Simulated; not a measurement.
CdTe: symmetry broken, then relaxed

Method: DFT PBE, scalar-relativistic, plane waves, PAW. The runs took a 420 eV cutoff, a Γ-centred 8×8×8 mesh and Gaussian smearing (0.05 eV). No spin polarisation. Energies are free energies at this smearing, counted from the undisturbed cell; pressure is positive in compression.

The undisturbed cell (relaxed at this level):

```
CELL_PARAMETERS angstrom
0.00000 3.30869 3.30869
3.30869 0.00000 3.30869
3.30869 3.30869 0.00000
ATOMIC_POSITIONS crystal
Cd 0.00000 0.00000 0.00000
Te 0.75000 0.75000 0.75000
```

The atoms are displaced (Å, in the unstrained cell):

| atom | ux | uy | uz |
| --- | --- | --- | --- |
| Cd1 | 0.081 | -0.191 | 0.342 |
| Te2 | -0.081 | 0.191 | -0.342 |

Cell and atoms are then relaxed.

**Question.** Does the relaxation return to the undisturbed structure?

**Answer.** Yes (up to a choice of domain or origin): same space group and volume, and an energy 0.0 meV/atom from it. The disturbance itself cost 1144.2 meV/atom. The final space group reads F-43m (tolerance 0.05 Å) and the volume changes by -0.02 %.

Final structure:

```xyz
2
Lattice="0.0019 3.3065 3.3102 3.3080 -0.0006 3.3127 3.3071 3.3081 0.0003" Properties=species:S:1:pos:R:3 pbc="T T T"
Cd    3.3095    6.6139    3.3105
Te    4.9623    4.9612    4.9674
```

The relaxation, step by step (energy from the first step; small jumps at an unchanged geometry come where the plane waves are selected anew for the new cell):

```tsv
step	ΔE (meV/atom)	largest force component (eV/Å)	pressure (GPa)
1	0.0	6.622	13.25
2	-967.8	1.383	1.78
3	-1091.8	0.842	2.10
4	-1066.4	0.835	3.42
5	-1141.6	0.146	0.43
6	-1144.1	0.001	0.02
7	-1144.1	0.002	0.02
```

Wall time of the runs with 2 atoms in the input, where recorded: PBE single point (2 runs), 4.4 to 67 s each on 1 to 2 threads; PBE cell relaxation, 8.6 min on one thread. They ran on Intel Xeon Platinum 8259CL (Skylake/Cascade Lake) or Intel Xeon at 2.5 GHz (Skylake/Cascade Lake). Each time covers all that its run computed. The hosts were shared, so the times are rough. The program was a development build.
